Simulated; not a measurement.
Crystal: Ni.

```
Ni
1.0
     0.00000    1.73757    1.73757
     1.73757    0.00000    1.73757
     1.73757    1.73757    0.00000
Ni
1
Direct
  0.00000 0.00000 0.00000
```

Base run:

- Program: an electronic-structure code
- Functional: r2SCAN
- Potentials or basis: all-electron LAPW, scalar-relativistic
- Cutoff: 320 eV (chosen from the basis error)
- Basis error allowed: 0.001 eV/atom
- k mesh: 13 × 13 × 13
- Occupations: fermi-dirac, width 0.05 eV
- Spin: collinear spin, ferromagnetic start
- Starting moments: [1.0] μB

Its results: pressure 0.2 GPa; net moment 0.71 μB per cell; site moments Ni +0.76 μB.

**Question.** The run is repeated on the same cell with these changes: functional from r2SCAN to LDA. What comes out?

**Answer.** Pressure -10.3 GPa; net moment 0.62 μB per cell; site moments Ni +0.64 μB.

Wall-clock times: LDA band structure, 9 s on 2 threads of Arm Neoverse V2; r2SCAN band structure, 26 s on 2 threads of Arm Neoverse V1. Each time covers all that its run computed. The hosts were shared with other jobs. The program was a development build.
